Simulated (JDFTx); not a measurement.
BiBrO:

```
Bi Br O
1.0
     3.91600    0.00000    0.00000
     0.00000    3.91600    0.00000
     0.00000    0.00000    8.07700
Bi Br O
2 2 2
Direct
  0.50000 0.00000 0.84600
  0.00000 0.50000 0.15400
  0.50000 0.00000 0.34700
  0.00000 0.50000 0.65300
  0.50000 0.50000 0.00000
  0.00000 0.00000 0.00000
```

Below is the output of JDFTx 1.7.0 (patched build) for this cell. Logs are shortened: lines on timing, memory, paths and dates and some standing lists are left out, and cuts for length are marked.

```text
*************** JDFTx 1.7.0 (patched build) ***************

Input parsed successfully to the following command list (including defaults):
[... the input with its defaults ...]

---------- Initializing the Grid ----------
R =
[      7.40017            0            0  ]
[            0      7.40017            0  ]
[            0            0      15.2633  ]
unit cell volume = 835.857
G =
[    0.84906          0          0  ]
[          0    0.84906          0  ]
[          0          0   0.411653  ]
Minimum fftbox size, Smin = [  64  64  128  ]
Chosen fftbox size, S = [  64  64  128  ]

---------- Initializing tighter grid for wavefunction operations ----------
R =
[      7.40017            0            0  ]
[            0      7.40017            0  ]
[            0            0      15.2633  ]
unit cell volume = 835.857
G =
[    0.84906          0          0  ]
[          0    0.84906          0  ]
[          0          0   0.411653  ]
Minimum fftbox size, Smin = [  44  44  92  ]
Chosen fftbox size, S = [  48  48  96  ]

---------- Exchange Correlation functional ----------
Initalized PBEsol GGA exchange.
Initalized PBEsol GGA correlation.

---------- Setting up pseudopotentials ----------
Width of ionic core gaussian charges (only for fluid interactions / plotting) set to 0

Reading pseudopotential file 'pseudo/Bi.upf':
  'Bi' pseudopotential, 'PBESOL' functional
  Generated using ONCVPSP code by D. R. Hamann
  15 valence electrons, 3 orbitals, 6 projectors, 1001 radial grid points, with lMax = 2
    5D    l: 2   occupation: 10.0   eigenvalue: -0.994461
    6S    l: 0   occupation:  2.0   eigenvalue: -0.534159
    6P    l: 1   occupation:  3.0   eigenvalue: -0.168956
  Core radius for overlap checks: 2.37 bohrs.

Reading pseudopotential file 'pseudo/Br.upf':
  'Br' pseudopotential, 'PBESOL' functional
  Generated using ONCVPSP code by D. R. Hamann
  7 valence electrons, 2 orbitals, 6 projectors, 1001 radial grid points, with lMax = 2
    4S    l: 0   occupation:  2.0   eigenvalue: -0.739906
    4P    l: 1   occupation:  5.0   eigenvalue: -0.288675
  Core radius for overlap checks: 1.88 bohrs.

Reading pseudopotential file 'pseudo/O.upf':
  'O' pseudopotential, 'PBESOL' functional
  Generated using ONCVPSP code by D. R. Hamann
  6 valence electrons, 2 orbitals, 5 projectors, 936 radial grid points, with lMax = 2
    2S    l: 0   occupation:  2.0   eigenvalue: -0.874950
    2P    l: 1   occupation:  4.0   eigenvalue: -0.329796
  Core radius for overlap checks: 1.39 bohrs.

Initialized 3 species with 6 total atoms.

Folded 50 k-points by 1x1x1 to 50 k-points.

---------- Setting up k-points, bands, fillings ----------
No reducable k-points.
Computing the number of bands and number of electrons
Calculating initial fillings.
nElectrons:  56.000000   nBands: 37   nStates: 50

----- Setting up reduced wavefunction bases (one per k-point) -----
average nbasis = 10869.320 , ideal nbasis = 10866.758

---------- Setting up ewald sum ----------
Optimum gaussian width for ewald sums = 2.787804 bohr.
Real space sum over 847 unit cells with max indices [  5  5  3  ]
Reciprocal space sum over 3549 terms with max indices [  6  6  10  ]

---------- Allocating electronic variables ----------
Reading n from file 'run.n' ... done
Initializing wave functions:  linear combination of atomic orbitals
Note: number of bands (37) exceeds available atomic orbitals (34)

----------- Band structure minimization -------------
Minimization will be done independently for each quantum number.

---- Minimization of quantum number:     0  [ +0.0000000 +0.0000000 +0.0000000 ]  0.040000000 ----
BandDavidson: Iter:   0  Eband: +0.062293228875430
BandDavidson: Iter:   1  Eband: +0.029090698998100  dEband: -3.320253e-02
BandDavidson: Iter:   2  Eband: +0.020552035247415  dEband: -8.538664e-03
BandDavidson: Iter:   3  Eband: +0.018154658054915  dEband: -2.397377e-03
[... 727 lines of inner loops ...]
BandDavidson: Iter:   9  Eband: +0.019068254688506  dEband: -1.944188e-06
BandDavidson: Iter:  10  Eband: +0.019067425431817  dEband: -8.292567e-07
BandDavidson: Converged (dEband<1.000000e-06)
	FillingsUpdate:  mu: +0.317387324  nElectrons: 56.000000

Dumping 'bands.eigStats' ...
	eMin: -0.534332 at state 46 ( [ +0.500000 +0.500000 +0.000000 ] spin 0 )
	HOMO: +0.279527 at state 25 ( [ +0.000000 +0.416667 +0.500000 ] spin 0 )
	mu  : +0.317387
	LUMO: +0.355000 at state 20 ( [ +0.000000 +0.000000 +0.500000 ] spin 0 )
	eMax: +0.678257 at state 32 ( [ +0.500000 +0.500000 +0.500000 ] spin 0 )
	HOMO-LUMO gap: +0.075473
	Optical gap  : +0.082606 at state 20 ( [ +0.000000 +0.000000 +0.500000 ] spin 0 )
Done!
[note: mu, HOMO and LUMO in a band run belong to the points of the path alone and aren't those of the crystal]
```

**Question.** What input gives this log?

**Answer.** Band structure with PBEsol, no spin polarisation. The files as run (others can give the same):

bands.in
```
lattice \
    3.9160000000     0.0000000000     0.0000000000 \
    0.0000000000     3.9160000000     0.0000000000 \
    0.0000000000     0.0000000000     8.0770000000
latt-scale 1.889726124626 1.889726124626 1.889726124626
coords-type Lattice
ion Bi     0.5000000000     0.0000000000     0.8460000000 1
ion Bi     0.0000000000     0.5000000000     0.1540000000 1
ion Br     0.5000000000     0.0000000000     0.3470000000 1
ion Br     0.0000000000     0.5000000000     0.6530000000 1
ion O      0.5000000000     0.5000000000     0.0000000000 1
ion O      0.0000000000     0.0000000000     0.0000000000 1

ion-species pseudo/Bi.upf
ion-species pseudo/Br.upf
ion-species pseudo/O.upf
elec-cutoff 42 336
elec-ex-corr gga-PBEsol
elec-smearing Fermi 0.0018374661
elec-n-bands 37
electronic-minimize nIterations 30 energyDiffThreshold 1e-06
davidson-band-ratio 1.3
forces-output-coords Cartesian
include path.kpoints
symmetries none
fix-electron-density run.$VAR

dump-name bands.$VAR
dump End Ecomponents EigStats BandEigs Kpoints Forces
```

path.kpoints
```
kpoint +0.0000000000 +0.0000000000 +0.0000000000 0.020000000000
kpoint +0.0000000000 +0.1000000000 +0.0000000000 0.020000000000
kpoint +0.0000000000 +0.2000000000 +0.0000000000 0.020000000000
kpoint +0.0000000000 +0.3000000000 +0.0000000000 0.020000000000
kpoint +0.0000000000 +0.4000000000 +0.0000000000 0.020000000000
kpoint +0.0000000000 +0.5000000000 +0.0000000000 0.020000000000
kpoint +0.1000000000 +0.5000000000 +0.0000000000 0.020000000000
kpoint +0.2000000000 +0.5000000000 +0.0000000000 0.020000000000
kpoint +0.3000000000 +0.5000000000 +0.0000000000 0.020000000000
kpoint +0.4000000000 +0.5000000000 +0.0000000000 0.020000000000
kpoint +0.5000000000 +0.5000000000 +0.0000000000 0.020000000000
kpoint +0.4375000000 +0.4375000000 +0.0000000000 0.020000000000
kpoint +0.3750000000 +0.3750000000 +0.0000000000 0.020000000000
kpoint +0.3125000000 +0.3125000000 +0.0000000000 0.020000000000
kpoint +0.2500000000 +0.2500000000 +0.0000000000 0.020000000000
kpoint +0.1875000000 +0.1875000000 +0.0000000000 0.020000000000
kpoint +0.1250000000 +0.1250000000 +0.0000000000 0.020000000000
kpoint +0.0625000000 +0.0625000000 +0.0000000000 0.020000000000
kpoint +0.0000000000 +0.0000000000 +0.0000000000 0.020000000000
kpoint +0.0000000000 +0.0000000000 +0.2500000000 0.020000000000
kpoint +0.0000000000 +0.0000000000 +0.5000000000 0.020000000000
kpoint +0.0000000000 +0.0833333333 +0.5000000000 0.020000000000
kpoint +0.0000000000 +0.1666666667 +0.5000000000 0.020000000000
kpoint +0.0000000000 +0.2500000000 +0.5000000000 0.020000000000
kpoint +0.0000000000 +0.3333333333 +0.5000000000 0.020000000000
kpoint +0.0000000000 +0.4166666667 +0.5000000000 0.020000000000
kpoint +0.0000000000 +0.5000000000 +0.5000000000 0.020000000000
kpoint +0.0833333333 +0.5000000000 +0.5000000000 0.020000000000
kpoint +0.1666666667 +0.5000000000 +0.5000000000 0.020000000000
kpoint +0.2500000000 +0.5000000000 +0.5000000000 0.020000000000
kpoint +0.3333333333 +0.5000000000 +0.5000000000 0.020000000000
kpoint +0.4166666667 +0.5000000000 +0.5000000000 0.020000000000
kpoint +0.5000000000 +0.5000000000 +0.5000000000 0.020000000000
kpoint +0.4500000000 +0.4500000000 +0.5000000000 0.020000000000
kpoint +0.4000000000 +0.4000000000 +0.5000000000 0.020000000000
kpoint +0.3500000000 +0.3500000000 +0.5000000000 0.020000000000
kpoint +0.3000000000 +0.3000000000 +0.5000000000 0.020000000000
kpoint +0.2500000000 +0.2500000000 +0.5000000000 0.020000000000
kpoint +0.2000000000 +0.2000000000 +0.5000000000 0.020000000000
kpoint +0.1500000000 +0.1500000000 +0.5000000000 0.020000000000
kpoint +0.1000000000 +0.1000000000 +0.5000000000 0.020000000000
kpoint +0.0500000000 +0.0500000000 +0.5000000000 0.020000000000
kpoint +0.0000000000 +0.0000000000 +0.5000000000 0.020000000000
kpoint +0.0000000000 +0.5000000000 +0.0000000000 0.020000000000
kpoint +0.0000000000 +0.5000000000 +0.2500000000 0.020000000000
kpoint +0.0000000000 +0.5000000000 +0.5000000000 0.020000000000
kpoint +0.5000000000 +0.5000000000 +0.0000000000 0.020000000000
kpoint +0.5000000000 +0.5000000000 +0.1666666667 0.020000000000
kpoint +0.5000000000 +0.5000000000 +0.3333333333 0.020000000000
kpoint +0.5000000000 +0.5000000000 +0.5000000000 0.020000000000
```

Potentials or basis: PseudoDojo-SR-PBEsol-0.4.1-standard with smoothed tails.
Launch:
```sh
$ jdftx -c 2 -i bands.in -o bands.out
```

Caveat: the k mesh is coarse (spacing up to 0.53 Å⁻¹), so the values aren't converged; spin-orbit coupling is left out, which moves the levels of the heavy elements.

Timing: a run of the PBEsol band structure behind this (6 atoms in its input) took 2.4 min (wall time) on 2 threads of Arm Neoverse V2. The host was shared, so the time is rough.
